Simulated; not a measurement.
## Gradients around a point defect in ZnS with Cl replacing S

Defect: Cl replacing S, cell charge +1, 32 atoms; a supercell of ZnS (wurtzite type, P6_3mc) built from a COD entry, with the ions relaxed around the defect (PBE).

Space group P3m1 (No. 156); a = 7.6220, c = 12.4680 Å, γ = 120.00°.

| site | Wyckoff | site symmetry | x | y | z |
| --- | --- | --- | --- | --- | --- |
| Zn1 | 1a | 3m. | 0.0000 | 0.0000 | 0.9816 |
| Zn2 | 1a | 3m. | 0.0000 | 0.0000 | 0.5037 |
| Zn3 | 3d | .m. | 0.9972 | 0.4986 | 0.0002 |
| Zn4 | 3d | .m. | 0.9992 | 0.4996 | 0.5048 |
| Zn9 | 3d | .m. | 0.1800 | 0.8200 | 0.2585 |
| Zn10 | 3d | .m. | 0.1671 | 0.8329 | 0.7510 |
| Zn15 | 1c | 3m. | 0.6667 | 0.3333 | 0.2581 |
| Zn16 | 1c | 3m. | 0.6667 | 0.3333 | 0.7511 |
| Cl | 1a | 3m. | 0.0000 | 0.0000 | 0.1898 |
| S18 | 1a | 3m. | 0.0000 | 0.0000 | 0.6903 |
| S19 | 3d | .m. | 0.9959 | 0.4979 | 0.1884 |
| S20 | 3d | .m. | 0.0001 | 0.5000 | 0.6907 |
| S25 | 3d | .m. | 0.1666 | 0.8334 | 0.4411 |
| S26 | 3d | .m. | 0.1683 | 0.8317 | 0.9400 |
| S31 | 1c | 3m. | 0.6667 | 0.3333 | 0.4423 |
| S32 | 1c | 3m. | 0.6667 | 0.3333 | 0.9390 |

One atom of each set is listed.

Level of theory: DFT, PBE, plane waves and PAW, scalar-relativistic, 420 eV cutoff, Γ-centred 3×3×2 k-points, Fermi–Dirac smearing 0.01 eV, cell charge +1.

C_Q = eQV_zz/h, which is 24.18 MHz for Q = 1 b and V_zz = 10²¹ V/m²; η = (V_xx − V_yy)/V_zz.

Moments used: Q(35Cl) = -81.12 mb; Q(67Zn) = 122.0 mb; Q(33S) = -69.40 mb.

The last gradient column comes from a run on the pure host: its own cell of 4 atoms at the same lattice, PBE, 10×10×6 k-points, ions relaxed with PBE. Small differences can come from the two k-meshes.

Q: List the sites by distance from the defect with their parameters.

A: The run is not spin-polarised.

| site | atoms alike | distance (Å) | V_zz (10²¹ V/m²) | η | C_Q (MHz) | V_zz (η) in the pure host |
| --- | --- | --- | --- | --- | --- | --- |
| Cl | 1 | 0.00 | -1.02 | 0.00 | 2.01 | S 0.19 (0.00) |
| Zn9 | 3 | 2.53 | 8.89 | 0.12 | 26.2 | 0.022 (0.00) |
| Zn1 | 1 | 2.60 | 10.33 | 0.00 | 30.5 | 0.022 (0.00) |
| S19 | 3 | 3.81 | -1.31 | 0.40 | 2.20 | 0.19 (0.00) |
| S26 | 3 | 3.83 | 1.21 | 0.20 | -2.03 | 0.19 (0.00) |
| S25 | 3 | 3.83 | 1.79 | 0.19 | -3.00 | 0.19 (0.00) |
| Zn2 | 1 | 3.91 | -0.60 | 0.00 | -1.76 | 0.022 (0.00) |
| Zn15 | 1 | 4.48 | -1.79 | 0.00 | -5.29 | 0.022 (0.00) |
| Zn3 | 3 | 4.48 | 1.05 | 0.71 | 3.10 | 0.022 (0.00) |
| S32 | 1 | 5.40 | -0.33 | 0.00 | 0.551 | 0.19 (0.00) |
| S31 | 1 | 5.41 | 0.82 | 0.00 | -1.38 | 0.19 (0.00) |
| Zn4 | 3 | 5.47 | -0.77 | 0.67 | -2.26 | 0.022 (0.00) |
| Zn16 | 1 | 7.02 | 0.67 | 0.00 | 1.96 | 0.022 (0.00) |
| S20 | 3 | 7.30 | 0.38 | 0.25 | -0.640 | 0.19 (0.00) |

The nearest sites are listed, then the nearest (where missing) and the farthest of each element: 14 of 16 sites, with |V_zz| up to 1.01 on the others.

Against the pure host, among the host's own atoms, the gradient tensor moves most on Zn1 at 2.60 Å, by 10.31 along its most changed direction (V_zz from 0.022 to 10.33); on S20, the farthest listed (7.30 Å), it moves by 0.19. On S26 the largest value lies along another axis than in the host, so the two V_zz can't be compared directly. On S32 the defect's part outweighs the host's, and V_zz turns sign along the same axis.

The impurity has 4 Zn at 2.53–2.60 Å.

The defect repeats with the cell of 32 atoms, so it feels its images. S19, Zn15, Zn3, S32, S31, Zn4 and Zn16 and others lie about as near to a second image as to the first, so V_zz and η there (zeros too) aren't those beside a lone defect. The relaxation keeps the site symmetry 3m of the start, so the impurity can move only along its axis; a start off the site could end lower. A uniform background compensates the cell's charge.

Timing: of two timed runs behind this (inputs of 4 to 32 atoms), the shorter needed 52 s of wall time and the longer 5.5 min, on one thread of Arm Neoverse N1 or Arm Neoverse V2. Launch command: `dft run input.yaml --threads 1 --pin off --max-ram 3072MiB --backend cpu --events-out ev --progress --plain --runs-dir out`. The machines were shared with other jobs. The program was a development build.
